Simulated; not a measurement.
**TlBr under changes of volume**

One of the cells (31.522 Å³/atom); the others are scaled copies at fixed shape and fractional positions:

```
Tl Br
1.0
     3.98000    0.00000    0.00000
     0.00000    3.98000    0.00000
     0.00000    0.00000    3.98000
Tl Br
1 1
Cartesian
  0.0000 0.0000 0.0000
  1.9900 1.9900 1.9900
```

* Program: an electronic-structure code
* Functional: r2SCAN
* Potentials or basis: all-electron LAPW, scalar-relativistic
* Cutoff: 136 eV (chosen from the basis error)
* Basis error allowed: 0.001 eV/atom
* k mesh: 7 × 7 × 7
* Occupations: fermi-dirac, width 0.05 eV
* Spin: no spin polarisation

```csv
volume (Å³/atom),energy over the lowest point (meV/atom),pressure (GPa),gap on the mesh (eV)
29.631,14.46,2.2,2.61
30.262,7.20,1.5,2.64
30.892,2.57,0.9,2.67
31.522,0.25,0.3,2.71
32.153,0.00,-0.2,2.73
32.783,1.57,-0.6,2.76
33.414,?,?,?
```

What does the run at 33.414 Å³/atom give?

Energy over the lowest point 4.77 meV/atom; pressure -1.0 GPa; gap on the mesh 2.79 eV.

Worked out: A Birch-Murnaghan fit of order 3 (a polynomial in V^(-2/3)) to the other rows has its minimum at 31.92 Å³/atom with B0 = V·E''(V) = 25 GPa and B' = 5.0. It gives 4.77 meV/atom at 33.414 Å³/atom, against the run's 4.77, and -dE/dV = -1.0 GPa, against -1.0. A straight line through the other rows of the gap, of slope 1.5 eV per unit of ln V (its deformation potential), extrapolates to 2.79 eV, against the run's 2.79.

Energies are extrapolated to zero smearing.

Caveats: spin-orbit coupling is left out, which as a rule narrows the gap of such compounds by several tenths of an eV; an odd mesh through Γ misses points on the zone boundary, where band edges often lie.

Timing: 7 timed runs behind this (r2SCAN single point; inputs of 2 atoms) took 8.4 to 14 s of wall time each (median 9.6 s), on one thread of Intel Xeon at 2.7 GHz. Launch command: `dft run input.yaml --threads 1 --pin off --max-ram 3072MiB --backend cpu --events-out ev --progress --plain --runs-dir out`. The hosts were shared, and the program was a development build.
